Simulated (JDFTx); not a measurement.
# HgS under changes of volume

One of the cells (21.736 Å³/atom); the others are scaled copies at fixed shape and fractional positions:

```
Hg S
1.0
     0.00000    2.79076    2.79076
     2.79076    0.00000    2.79076
     2.79076    2.79076    0.00000
Hg S
1 1
Direct
  0.00000 0.00000 0.00000
  0.50000 0.50000 0.50000
```

Measurements of this composition are mostly on another form, of space group No. 152.

```yaml
Program: JDFTx 1.7.0 (patched build)
Functional: PBE
Potentials_or_basis: PseudoDojo-SR-PBE-0.5-standard
Cutoff: 898 eV
Density_cutoff: 7184 eV
k_mesh: 8 × 8 × 8
Occupations: fermi-dirac, width 0.05 eV
Spin: no spin polarisation
```

```csv
volume (Å³/atom),energy over the lowest point (meV/atom),pressure (GPa)
20.431,11.74,3.9
20.866,3.66,2.1
21.301,0.00,0.6
21.736,0.23,-0.7
22.170,3.92,-1.9
22.605,10.63,-3.0
23.040,?,?
```

What does the run at 23.040 Å³/atom give?

Energy over the lowest point 20.02 meV/atom; pressure -3.9 GPa.

Worked out: A Birch-Murnaghan fit of order 3 (a polynomial in V^(-2/3)) to the other rows has its minimum at 21.49 Å³/atom with B0 = V·E''(V) = 67 GPa and B' = 5.2. It gives 20.03 meV/atom at 23.040 Å³/atom, against the run's 20.02, and -dE/dV = -3.9 GPa, against -3.9.

Energies are extrapolated to zero smearing.

Timing: 7 timed runs behind this (PBE equation of state; inputs of 2 atoms) took 48 to 51 s of wall time each (median 49 s), on one thread of Intel Xeon Platinum 8488C (Sapphire Rapids). Launch command: `jdftx -c 1 -i HgS.in -o HgS.out`. The hosts were shared with other jobs.
